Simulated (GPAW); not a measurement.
Wanted: an ASE script for a GPAW 26.7.0 run.

| Property | Result |
| --- | --- |
| Task | single point |
| Functional | PBEsol |
| Potentials or basis | PAW data sets generated in the run's folder for this functional |
| Cutoff | 600 eV |
| Basis | pw |
| k mesh | 9 × 9 × 7 |
| Occupations | gaussian, width 0.05 eV |
| Spin | collinear spin, ferromagnetic start |
| Starting moments | [0.0, 4.0] μB |
| Maxiter | 150 |

Crystal: MnPt.

```
CELL_PARAMETERS angstrom
2.83000 0.00000 0.00000
0.00000 2.83000 0.00000
0.00000 0.00000 3.66000
ATOMIC_POSITIONS crystal
Pt 0.50000 0.50000 0.50000
Mn 0.00000 0.00000 0.00000
```

These files were run (other wordings do the same):

run.py

```python
from ase import Atoms
from ase.dft.bandgap import bandgap
from ase.io import write
from ase.units import GPa
from gpaw import GPAW, PW, setup_paths

setup_paths.insert(0, '.')

atoms = Atoms(['Pt', 'Mn'],
              cell=[[2.83, 0.0, 0.0],
                    [0.0, 2.83, 0.0],
                    [0.0, 0.0, 3.66]],
              scaled_positions=[[0.5, 0.5, 0.5],
                                [0.0, 0.0, 0.0]],
              pbc=True)
atoms.set_initial_magnetic_moments([0.0, 4.0])

calc = GPAW(mode=PW(600),
            xc='PBEsol',
            kpts={'size': (9, 9, 7), 'gamma': True},
            occupations={'name': 'methfessel-paxton', 'order': 0, 'width': 0.05},
            nbands=29,
            convergence={'density': 1e-05, 'energy': 1e-05},
            maxiter=150,
            txt='gpaw.txt')
atoms.calc = calc
energy = atoms.get_potential_energy()
forces = atoms.get_forces()
stress = atoms.get_stress()
calc.write('gs.gpw')
write('result.traj', atoms)
print(f'Energy: {energy:.6f} eV')
print('Forces (eV/A):')
print(forces.round(4))
print('Stress (GPa):', (stress / GPa).round(3))
print('Moments:', calc.get_magnetic_moments().round(3))
print('Fermi level:', round(calc.get_fermi_level(), 4), 'eV')
print(f'Gap: {bandgap(calc)[0]:.4f} eV, direct: {bandgap(calc, direct=True)[0]:.4f} eV')
```

Potentials or basis: PAW data sets generated in the run's folder for this functional, pw.

Command:

```sh
$ gpaw-setup -f PBEsol Mn Pt
$ OMP_NUM_THREADS=1 python run.py
```

It gave:

```yaml
Pressure: -3.8 GPa
Band_gap_on_the_k_mesh: none (metal or under the smearing width)
Net_moment: 4.09 μB per cell
Site_moments: Pt +0.34; Mn +3.57 μB
```

Wall time 80 s on 1 thread of Arm Neoverse V1, on a shared host, peak memory 0.2 GiB.
